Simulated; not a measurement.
The cell of Ti6O is invented: random cell by space group and Wyckoff sites (Fm-3m, No. 225). Lengths were set from tabulated atomic sizes, so they are only a guess.

```cif
data_structure
_symmetry_space_group_name_H-M 'Fm-3m'
_symmetry_Int_Tables_number 225
_cell_length_a 7.4335
_cell_length_b 7.4335
_cell_length_c 7.4335
_cell_angle_alpha 90.000
_cell_angle_beta 90.000
_cell_angle_gamma 90.000
_cell_volume 410.76
loop_
_atom_site_label
_atom_site_type_symbol
_atom_site_symmetry_multiplicity
_atom_site_Wyckoff_symbol
_atom_site_fract_x
_atom_site_fract_y
_atom_site_fract_z
_atom_site_occupancy
Ti1 Ti 24 e 0.19682 0.00000 0.00000 1
O1 O 4 a 0.00000 0.00000 0.00000 1
```

These are results of DFT PBE, scalar-relativistic, plane waves, PAW, not measurements. Cutoff 420 eV, Gaussian smearing, Γ-centred meshes. Cell and atoms relax first on a coarse mesh and then on a finer one. In between, the cell is made exact in the group found at 0.06 Å. In metals the finer mesh still leaves noise of several meV/atom or more. The steps can't lower the symmetry of their start. Collinear spin, starting moments Ti 1.0 (×6) μB; they died out on the coarse mesh, so the last step has no spin.

A guess keeps its type if space group and coordination stay and the shape of the cell changes little (axis ratios within about 15 %, angles within 6°); the volume may change.

Q: Does it keep its structure type, or change into something else?

A: It keeps its type. The symmetry stays Fm-3m (No. 225). The volume per atom grows by 26.1 %, from 14.7 to 18.5 Å³. The shortest distance goes from 1.46 Å (Ti–O) to 2.07 Å (Ti–O). Counting neighbours within 15 % of an atom's shortest distance, the start has O 6, Ti 1 and the end O 6, Ti 1.

The zero of energy is the elements' standard structures at the same level (O₂ as a molecule); no fitted shifts are applied.

Q: At what energy does it end?

A: +0.01 eV/atom. The formation energy is too near zero to say whether this cell lies below the elements.

The last run used an 8×8×8 mesh for its 7-atom cell and Gaussian smearing of 0.10 eV. The k mesh leaves some 4 meV/atom of noise in the energy of each metallic cell. Symmetry constrained the relaxation, so the result can be a saddle point. Another cell of Ti6O relaxed alike, in P-31m (a cell as deposited in COD), lies 0.82 eV/atom lower, so this cell isn't the stable form at this level.

Wall-clock times with 7 atoms in the input, where recorded: PBE single point, 2.7 s; PBE cell relaxation (3 runs), 13 to 49 s each. They ran on one thread of AMD EPYC 9R45 (Zen 5). Launch command: `dft run input.yaml --threads 1 --pin off --max-ram 2560MiB --backend cpu --events-out ev --progress --plain --runs-dir out`. This isn't a like-for-like benchmark. The hosts were shared, so the times are rough. The program was a development build.
